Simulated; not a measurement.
## Ga: the change of energy less free atoms and pressure with volume per atom

Results calculated with an electronic-structure code, not measured. Periodic Kohn-Sham DFT of a crystal at fixed atoms; pressure and stress are positive in compression; the energy is the free energy less that of spherical unpolarised free atoms; site moments are those in the method's own spheres, positive along +z.

Cell of the first row (space group C2/c, No. 15):
```
Ga
1.0
      1.3550    -3.9450     0.0000
      1.3550     3.9450     0.0000
     -0.1151     0.0000     3.2625
Ga
2
Direct
  0.86900 0.13100 0.25000
  0.13100 0.86900 0.75000
```

Settings of every row: method all-electron LAPW; functional PBE; relativity scalar; k mesh 14x14x11; filling fermi-dirac; smearing width 0.05 eV; basis error target 0.5 meV/atom; nucleus gaussian.

Atom start moment: 0 on all atoms.

```
row  volume per atom (Å³)  energy less free atoms (eV/atom)  pressure (GPa)
  1                 17.44                           -2.8554           5.929
  2                18.172                           -2.8756            3.01
  3                18.543                           -2.8811           1.767
  4                18.914                                 ?               ?
  5                19.656                           -2.8826          -1.119
```

Question: what energy less free atoms and pressure should row 4 give?

Worked fit of energy less free atoms. Take u = (V_r/V)^(2/3) − 1 with V_r = 18.358 Å³ an atom, which is twice the finite (Eulerian) strain; such expansions in the strain, on which the Birch-Murnaghan equation of state is built, carry the rest volume and the bulk modulus. The shown rows have u = 0.03479, 0.00681, -0.00666, -0.04452. Least squares give energy less free atoms = −2.87871 + 0.4142 × u + 7.346 × u² eV/atom; a straight line predicts inner rows, each left out in turn, worse (root mean square 0.0075 against 9.8e-05 eV/atom). The rows lie off it by 0.0000, -0.0001, 0.0000, 0.0000. Its lowest point lies at u = -0.0282, or V = 19.16 Å³ an atom, and the curvature there gives the bulk modulus at fixed shape and fractions, B = (4/9)(1 + u)² E″(u)/V = 51.6 GPa. Letting shape and atoms relax would as a rule lower it, by much in layered, chain or molecular crystals. The withheld row has u = -0.01969, so the fit gives −2.87871 + 0.4142 × (-0.01969) + 7.346 × (-0.01969)² = -2.8840 eV/atom.

The calculation gave -2.8839 eV/atom. The fit lies 0.0001 eV/atom (0.35 % of the column's range) below it, one unit of the last digit.

Worked fit of pressure. Take u = (V_r/V)^(2/3) − 1 with V_r = 18.358 Å³ an atom, which is twice the finite (Eulerian) strain; such expansions in the strain, on which the Birch-Murnaghan equation of state is built, carry the rest volume and the bulk modulus. The shown rows have u = 0.03479, 0.00681, -0.00666, -0.04452. Least squares give pressure = 2.3677 + 91.83 × u + 303.31 × u² GPa; a straight line predicts inner rows, each left out in turn, worse (root mean square 0.31 against 0.0056 GPa). The rows lie off it by -0.001, 0.003, -0.003, 0.000. The pressure vanishes at u = -0.0285, or V = 19.17 Å³ an atom, and there the bulk modulus at fixed shape and fractions is B = −V dP/dV = (2/3)(1 + u) dP/du = 48.3 GPa. Letting shape and atoms relax would as a rule lower it, by much in layered, chain or molecular crystals. The withheld row has u = -0.01969, so the fit gives 2.3677 + 91.83 × (-0.01969) + 303.31 × (-0.01969)² = 0.677 GPa.

The calculation gave 0.677 GPa. The fit meets it to the printed digit.

Timing: 5 timed runs behind this (inputs of 2 atoms) took 2.6 to 2.9 min of wall time each (median 2.7 min), on one thread (processor not recorded). The program was a development build.
